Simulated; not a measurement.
# Sb (P2_1/m): a series of runs

One crystal, Sb, is run at these levels: LDA; tasks: band structure, single point, equation of state.

All numbers are computed with an electronic-structure code; they aren't measurements. Logs are shortened: lines on timing, memory, paths and dates and some standing lists are left out, and cuts for length are marked.

## Step 1: Starting point

It takes space group P2_1/m (No. 11, monoclinic). The conventional cell has a = 3.122 Å, b = 4.348 Å, c = 4.406 Å, α = 90.00°, β = 90.51°, γ = 90.00°. Around Sb (site symmetry m) lie 6 Sb at 3.04 to 3.15 Å.

This isn't the form of Sb at room conditions, which is rhombohedral.

## Step 2: Band structure, LDA

Contents of input.yaml:

```yaml
crystal:
  lattice:
    - [3.122402, 0.0, 0.0]
    - [0.0, 4.347518, 0.0]
    - [-0.038915, 0.0, 4.405852]
  atoms:
    - { symbol: Sb, position: [0.011389, 0.25, 0.241166] }
    - { symbol: Sb, position: [0.988611, 0.75, 0.758834] }
hamiltonian:
  xc: lda
  pseudopotentials: { kind: paw }
kpoints:
  mp_grid: { grid: [9, 6, 6] }
  band_path:
    path:
      - [[0.0, 0.0, 0.0], [0.0, 0.0, 0.5], [-0.496909211, 0.0, 0.5061930597], [-0.5, 0.0, 0.5], [-0.5, 0.5, 0.5], [-0.503090789, 0.5, 0.4938069403], [-0.5, 0.5, 0.0], [-0.5, 0.0, 0.0], [-0.503090789, 0.0, 0.4938069403]]
      - [[-0.496909211, 0.5, 0.5061930597], [0.0, 0.5, 0.5], [0.0, 0.5, 0.0]]
      - [[0.0, 0.0, 0.5], [0.0, 0.5, 0.5]]
    npoints: 14
scf:
  occupations: { method: fermi_dirac, width: 0.05 }
  n_extra_bands: 6
output:
  forces: true
  stress: true
  eigenvalues: true
  fatbands: true
```

Potentials or basis: built-in PAW.

On the command line:

```
$ dft run input.yaml --threads 2 --pin off --max-ram 5632MiB --backend cpu --events-out ev --progress --plain --runs-dir out
```

What it wrote:

```text
Warning: RAYON_NUM_THREADS=2 ignored (pool sized by the plan → 2); use --threads N
scf.n_extra_bands = 6 over 15 filled bands (N_el = 30.0): the run solves 21 bands
Engine: dft, aarch64-unknown-linux-gnu
Pseudopotentials: kind: paw
Pseudopotential: Sb, paw, valence charge 15, recommended cutoff 420 eV (normal), Sb.paw
Functional definition: SPW92
  exchange = slater_x
  correlation = pw_c
Crystal: 2 atoms, lattice volume = 59.808 Å³
Basis set: ecut = 420 eV, 1169 PW (Γ)
Bands: 21, of which v1, the nominal top of the filled ones, is band 15 counted from 1 (14 counted from 0)
Symmetry: 4 space group operations
Space group: P21/m (ITA 11), of the structure as read, at distance tolerance 3.9e-5 Å
k-points: 112 of 324
Non-local potential: Sb, projectors of the file, l = 0: 2, l = 1: 2, l = 2: 2, l = 3: 2
PAW form: soft (Blöchl's): semilocal exchange-correlation on the pseudo side does not see the compensation charge
PAW frozen core: Sb, regenerated for the run's functional, and the local potential with it (the file was generated under x = pbe(κ = 0.804, μ = 0.2195149727645171), c = pbe(β = 0.06672455060314922))
PAW one-centre angular grid: Sb, 590 points (default); XC on 64 Gauss nodes
Initial density: superposition of atomic densities (neutral atoms: chi_scale 0, normalization atom), corrected by the library's trained network
Initial wavefunctions: pseudopotential atomic-orbital guess
Functional: x = slater, c = lda
SCF iter   1: F=—  HF=-12671.539876 eV  |F-HF|=—  |Δ(HF+E_count)|=         —  Δρ=5.98e-3  dr2=8.05e-3  ethr=1.77e-3  ⟨swp⟩=7.2  Hψ=12795  notcnv=0  defer=9
preconditioner: auto → Kerker (q_TF=auto, 2.432 Å⁻¹)  [metal: Δε(μ)=0.015 eV  Ē_g=10.222 eV  σ=0.050 eV  W_gap=0.07  n_scr=10 (ndim 8)  ℏωp=15.2 eV  f_vac=0.002  D(μ)=1.67/eV (n_scr^D=10)]
SCF iter   2: F=—  HF=-12671.535204 eV  |F-HF|=—  |Δ(HF+E_count)|=   4.67e-3  Δρ=3.50e-3  dr2=2.85e-3  ethr=2.68e-5  ⟨swp⟩=1.7  Hψ=3517  notcnv=0  defer=58
SCF iter   3: F=—  HF=-12671.534201 eV  |F-HF|=—  |Δ(HF+E_count)|=   1.00e-3  Δρ=7.42e-4  dr2=2.46e-4  ethr=9.49e-6  ⟨swp⟩=2.0  Hψ=3326  notcnv=0  defer=58
SCF iter   4: F=—  HF=-12671.534064 eV  |F-HF|=—  |Δ(HF+E_count)|=   1.37e-4  Δρ=2.39e-4  dr2=2.03e-5  ethr=8.19e-7  ⟨swp⟩=2.0  Hψ=3891  notcnv=0  defer=58
SCF iter   5: F=—  HF=-12671.534049 eV  |F-HF|=—  |Δ(HF+E_count)|=   1.49e-5  Δρ=7.60e-5  dr2=5.94e-6  ethr=6.77e-8  ⟨swp⟩=2.0  Hψ=3862  notcnv=0  defer=58
SCF iter   6: F=—  HF=-12671.534047 eV  |F-HF|=—  |Δ(HF+E_count)|=   1.83e-6  Δρ=4.90e-5  dr2=1.69e-6  ethr=1.98e-8  ⟨swp⟩=1.0  Hψ=2206  notcnv=0  defer=58
SCF iter   7: F=-12671.534047 eV  HF=-12671.534047 eV  |F-HF|=3.19e-8  |Δ(HF+E_count)|=   7.71e-7  Δρ=8.87e-6  dr2=3.71e-8  ethr=3.33e-10  ⟨swp⟩=7.2  Hψ=12326  notcnv=0
SCF 1 converged in 7 iterations: F = -12671.534047 eV  dr2 = 3.71e-8
NSCF: frozen V_eff on 157 k-points
SCF converged after 7 iterations
Free energy (F): -12671.534047 eV
Harris-Foulkes:  -12671.534047 eV  (|F-HF|=3.19e-8)
Internal energy: -12671.520930 eV  (E = F + TS)
E sigma→0 (E₀):  -12671.527488 eV
Entropy (-TS):   -0.013116 eV (-6.558 meV/atom)
Fermi energy:    9.714158 eV
--- Per-component energies (eV) ---
  E_band       = -342.524953
  E_kinetic    = 415.901810
  E_local      = -3157.239253  (includes V_loc(G=0)·N_el)
  E_nonlocal   = 732.223287
  E_hartree    = 1425.379926
  E_xc         = -275.676355
  E_vxc        = -194.562267  (∫ρ·V_xc dr)
  E_paw        = -8852.642835  (= ΣΔE_a)
  E_vpaw       = -989.594714  (= ΣTr[D̂ρ^β])
  E_aug_tail   = -0.000004  (compensation charges beyond the density's cutoff)
  E_ewald      = -2960.585153
  E_core_change = 1.117647  (= ΣΔE_core)
  E_smearing   = -0.013116  (= −TS)
  E_closure    = 0.000000  (closes the sum)
  Σ components = -12671.534047   (vs F -12671.534047, Δ=0.00e0)
--- Forces (eV/Å), atoms counted from 1 ---
  atom   1  Sb    -0.03606012     0.00000000     0.01005906
  atom   2  Sb     0.03606012     0.00000000    -0.01005906
  max |Σ_I F_I| component: 0.00e0 eV/Å
--- Stress (GPa, compression-positive) ---
       -2.939964       0.000000       0.079107
        0.000000      -3.613464       0.000000
        0.079107       0.000000      -3.427964
  P = ⅓ Tr σ = -3.3271 GPa (-33.271 kbar)
--- Band table (eV; the first three rows and the last of 112) ---
  k-point 0: bands = ["-19.4675", "-19.4570", "-19.3855", "-19.3695", "-19.3249", "-19.3237", "-19.2828", "-19.2819", "-19.2808", "-19.2104", "-2.8108", "2.1880", "6.0609", "6.1923", "11.7929", "12.6621", "12.8856", "13.0237", "16.4102", "16.9143", "16.9946"]
  k-point 1: bands = ["-19.4516", "-19.4511", "-19.3782", "-19.3749", "-19.3223", "-19.3211", "-19.2873", "-19.2853", "-19.2846", "-19.2275", "-2.6127", "1.5044", "6.4378", "6.5693", "11.7474", "11.8454", "12.7545", "12.8570", "16.1882", "17.1714", "18.3941"]
  k-point 2: bands = ["-19.4355", "-19.4083", "-19.3896", "-19.3590", "-19.3151", "-19.3141", "-19.3039", "-19.2930", "-19.2922", "-19.2728", "-2.0294", "0.2086", "7.1593", "7.5646", "9.9649", "10.2711", "13.4145", "14.8216", "15.3460", "17.6440", "19.8397"]
  k-point 111: bands = ["-19.3664", "-19.3664", "-19.3536", "-19.3536", "-19.3325", "-19.3325", "-19.3248", "-19.3248", "-19.2468", "-19.2468", "1.3282", "1.3282", "6.0745", "6.0745", "8.2475", "8.2475", "13.0069", "13.0069", "13.9131", "13.9131", "18.4568"]
```

It took 7.9 s on 2 threads of Arm Neoverse V1, shared host; peak memory 0.34 GiB.

Results:

| Quantity | Value |
| --- | --- |
| Free energy | -12671.5340 eV |
| Pressure | -3.3 GPa |
| Largest force | 0.037 eV/Å |
| Band gap on the k mesh | none (metal or under the smearing width) |

Forces in eV/Å, atoms in the order of the input:
```
Sb  -0.036  0.000  0.010
Sb   0.036  0.000 -0.010
```

Levels at the corners of the path, in eV from the Fermi level:
```csv
point,band 13,band 14,band 15,band 16,band 17,band 18,band 19,band 20
Γ,-3.65,-3.52,2.08,2.95,3.17,3.31,6.70,7.20
Y,-1.60,-1.09,-1.00,-0.85,4.40,4.78,7.86,8.08
H,-4.16,-3.85,0.26,0.85,1.34,1.48,5.48,5.80
C,-4.15,-3.85,0.27,0.84,1.36,1.46,5.49,5.80
E,-3.66,-3.66,-3.55,-3.55,2.13,2.13,7.14,7.14
M1,-3.66,-3.66,-3.55,-3.55,2.13,2.13,7.14,7.14
A,-3.98,-3.98,0.41,0.41,1.35,1.35,5.53,5.53
X,-4.81,-1.82,-1.68,-1.61,4.52,4.81,4.86,5.23
H1,-4.16,-3.85,0.26,0.85,1.34,1.48,5.48,5.80
M,-3.66,-3.66,-3.55,-3.55,2.13,2.13,7.14,7.14
D,-5.63,-5.63,4.93,4.93,5.19,5.19,9.44,9.44
Z,-1.52,-1.52,-0.97,-0.97,4.61,4.61,8.23,8.23
Y,-1.60,-1.09,-1.00,-0.85,4.40,4.78,7.86,8.08
D,-5.63,-5.63,4.93,4.93,5.19,5.19,9.44,9.44
```

Caveat: spin-orbit coupling is left out, which moves the levels of the heavy elements; the PAW data sets come from PBE, with cores solved anew for the run's functional, which leaves a small shift of forces and pressure.

## Step 3: Single point, LDA, 28.11 Å³/atom (volume scaled by 0.94)

Contents of input.yaml:

```yaml
crystal:
  lattice:
    - [3.058661625, 0.0, 0.0]
    - [0.0, 4.2587682402, 0.0]
    - [-0.0381205934, 0.0, 4.3159114163]
  atoms:
    - { symbol: Sb, position: [0.011389, 0.25, 0.241166] }
    - { symbol: Sb, position: [0.988611, 0.75, 0.758834] }
hamiltonian:
  xc: lda
  pseudopotentials: { kind: paw }
kpoints:
  mp_grid: { grid: [9, 6, 6] }
scf:
  occupations: { method: fermi_dirac, width: 0.05 }
output:
  forces: true
  stress: true
  eigenvalues: true
```

Potentials or basis: built-in PAW.

On the command line:

```
$ dft run input.yaml --threads 2 --pin off --max-ram 5632MiB --backend cpu --events-out ev --progress --plain --runs-dir out
```

Wall time 3.3 s (2 threads of Arm Neoverse V1, shared host); peak memory 0.33 GiB.

It converged, with:

| Item | Value |
| --- | --- |
| Free energy | -12671.5722 eV |
| Pressure | 0.1 GPa |
| Largest force | 0.112 eV/Å |
| Band gap on the k mesh | none (metal or under the smearing width) |

Caveat: the PAW data sets come from PBE, with cores solved anew for the run's functional, which leaves a small shift of forces and pressure.

## Step 4: Single point, LDA, 28.71 Å³/atom (volume scaled by 0.96)

input.yaml: that of step 3 with these lines changed.

```diff
@@ -2,5 +2,5 @@
   lattice:
-    - [3.058661625, 0.0, 0.0]
-    - [0.0, 4.2587682402, 0.0]
-    - [-0.0381205934, 0.0, 4.3159114163]
+    - [3.0802022053, 0.0, 0.0]
+    - [0.0, 4.288760554, 0.0]
+    - [-0.0383890571, 0.0, 4.34630616]
   atoms:
@@ -19 +19,5 @@
   eigenvalues: true
+  write_density: true
+  write_potential: true
+  elf: true
+  volumetric_format: npy
```

On the command line:

```
$ dft run input.yaml --threads 2 --pin off --max-ram 5632MiB --backend cpu --events-out ev --progress --plain --runs-dir out
```

It took 4.6 s on 2 threads of Arm Neoverse V1, shared host; peak memory 0.34 GiB.

Results (log left out):

```yaml
Free_energy: -12671.5682 eV
Pressure: -1.2 GPa
Largest_force: 0.079 eV/Å
Band_gap_on_the_k_mesh: none (metal or under the smearing width)
```

Caveat: the PAW data sets come from PBE, with cores solved anew for the run's functional, which leaves a small shift of forces and pressure.

## Step 5: Single point, LDA, 29.31 Å³/atom (volume scaled by 0.98)

Contents of input.yaml:

```yaml
crystal:
  lattice:
    - [3.1014456505, 0.0, 0.0]
    - [0.0, 4.3183391477, 0.0]
    - [-0.0386538176, 0.0, 4.3762816325]
  atoms:
    - { symbol: Sb, position: [0.011389, 0.25, 0.241166] }
    - { symbol: Sb, position: [0.988611, 0.75, 0.758834] }
hamiltonian:
  xc: lda
  pseudopotentials: { kind: paw }
kpoints:
  mp_grid: { grid: [9, 6, 6] }
scf:
  occupations: { method: fermi_dirac, width: 0.05 }
output:
  forces: true
  stress: true
  eigenvalues: true
```

On the command line:

```
$ dft run input.yaml --threads 2 --pin off --max-ram 5632MiB --backend cpu --events-out ev --progress --plain --runs-dir out
```

Run time: 3.5 s. Hardware: 2 threads of Arm Neoverse V1, shared host; peak memory 0.34 GiB.

Results (log left out):

* Free energy: -12671.5552 eV
* Pressure: -2.3 GPa
* Largest force: 0.053 eV/Å
* Band gap on the k mesh: none (metal or under the smearing width)

Caveat: the PAW data sets come from PBE, with cores solved anew for the run's functional, which leaves a small shift of forces and pressure.

## Step 6: Single point, LDA, 29.90 Å³/atom

input.yaml: that of step 5 with these lines changed.

```diff
@@ -2,5 +2,5 @@
   lattice:
-    - [3.1014456505, 0.0, 0.0]
-    - [0.0, 4.3183391477, 0.0]
-    - [-0.0386538176, 0.0, 4.3762816325]
+    - [3.122402, 0.0, 0.0]
+    - [0.0, 4.347518, 0.0]
+    - [-0.038915, 0.0, 4.405852]
   atoms:
```

Potentials or basis: built-in PAW.

On the command line:

```
$ dft run input.yaml --threads 2 --pin off --max-ram 5632MiB --backend cpu --events-out ev --progress --plain --runs-dir out
```

Wall time 3.5 s (2 threads of Arm Neoverse V1, shared host); peak memory 0.34 GiB.

Results (log left out):

- Free energy: -12671.5340 eV
- Pressure: -3.3 GPa
- Largest force: 0.037 eV/Å
- Band gap on the k mesh: none (metal or under the smearing width)

Caveat: the PAW data sets come from PBE, with cores solved anew for the run's functional, which leaves a small shift of forces and pressure.

## Step 7: Single point, LDA, 30.50 Å³/atom (volume scaled by 1.02)

input.yaml: that of step 6 with these lines changed.

```diff
@@ -2,5 +2,5 @@
   lattice:
-    - [3.122402, 0.0, 0.0]
-    - [0.0, 4.347518, 0.0]
-    - [-0.038915, 0.0, 4.405852]
+    - [3.1430807616, 0.0, 0.0]
+    - [0.0, 4.376310349, 0.0]
+    - [-0.0391727227, 0.0, 4.4350306782]
   atoms:
```

On the command line:

```
$ dft run input.yaml --threads 2 --pin off --max-ram 5632MiB --backend cpu --events-out ev --progress --plain --runs-dir out
```

Run time: 3.7 s. Hardware: 2 threads of Arm Neoverse V1, shared host; peak memory 0.34 GiB.

The run converged. Its results:

```
Free energy            : -12671.5058 eV
Pressure               : -4.2 GPa
Largest force          : 0.041 eV/Å
Band gap on the k mesh : none (metal or under the smearing width)
```

Caveat: the PAW data sets come from PBE, with cores solved anew for the run's functional, which leaves a small shift of forces and pressure.

## Step 8: Single point, LDA, 31.10 Å³/atom (volume scaled by 1.04)

input.yaml: that of step 7 with these lines changed.

```diff
@@ -2,5 +2,5 @@
   lattice:
-    - [3.1430807616, 0.0, 0.0]
-    - [0.0, 4.376310349, 0.0]
-    - [-0.0391727227, 0.0, 4.4350306782]
+    - [3.1634909488, 0.0, 0.0]
+    - [0.0, 4.404728745, 0.0]
+    - [-0.0394270982, 0.0, 4.4638303856]
   atoms:
```

On the command line:

```
$ dft run input.yaml --threads 2 --pin off --max-ram 5632MiB --backend cpu --events-out ev --progress --plain --runs-dir out
```

Wall time 3.7 s (2 threads of Arm Neoverse V1, shared host); peak memory 0.34 GiB.

It converged, with:

```yaml
Free_energy: -12671.4711 eV
Pressure: -5.0 GPa
Largest_force: 0.057 eV/Å
Band_gap_on_the_k_mesh: none (metal or under the smearing width)
```

Caveat: the PAW data sets come from PBE, with cores solved anew for the run's functional, which leaves a small shift of forces and pressure.

## Step 9: Single point, LDA, 31.70 Å³/atom (volume scaled by 1.06)

input.yaml: that of step 8 with these lines changed.

```diff
@@ -2,5 +2,5 @@
   lattice:
-    - [3.1634909488, 0.0, 0.0]
-    - [0.0, 4.404728745, 0.0]
-    - [-0.0394270982, 0.0, 4.4638303856]
+    - [3.183641116, 0.0, 0.0]
+    - [0.0, 4.4327850985, 0.0]
+    - [-0.039678233, 0.0, 4.4922631929]
   atoms:
@@ -19 +19,5 @@
   eigenvalues: true
+  write_density: true
+  write_potential: true
+  elf: true
+  volumetric_format: npy
```

Potentials or basis: built-in PAW.

On the command line:

```
$ dft run input.yaml --threads 2 --pin off --max-ram 5632MiB --backend cpu --events-out ev --progress --plain --runs-dir out
```

Run time: 5.2 s. Hardware: 2 threads of Arm Neoverse V1, shared host; peak memory 0.35 GiB.

Results (log left out):

* Free energy: -12671.4308 eV
* Pressure: -5.8 GPa
* Largest force: 0.076 eV/Å
* Band gap on the k mesh: none (metal or under the smearing width)

Caveat: the PAW data sets come from PBE, with cores solved anew for the run's functional, which leaves a small shift of forces and pressure.

## Step 10: Equation of state, LDA

This step only gathers the single runs of the series.

Results:

```
Equilibrium volume                        : 28.16 Å³/atom (rough: see the caveat)
Bulk modulus at fixed shape and positions : 63 GPa (rough)
```

Energy against volume, from the lowest point:
```tsv
volume (Å³/atom)	energy (meV/atom)
28.110	0.00
28.708	2.00
29.306	8.53
29.904	19.10
30.502	33.23
31.100	50.55
31.698	70.72
```

Caveat: the minimum lies near or beyond the end of the volumes run; the cell was scaled at fixed shape and fractional positions, which overstates the stiffness of a crystal with free parameters, most of all of layers and chains. The run has no spin-orbit coupling, so splittings on Sb are missing.
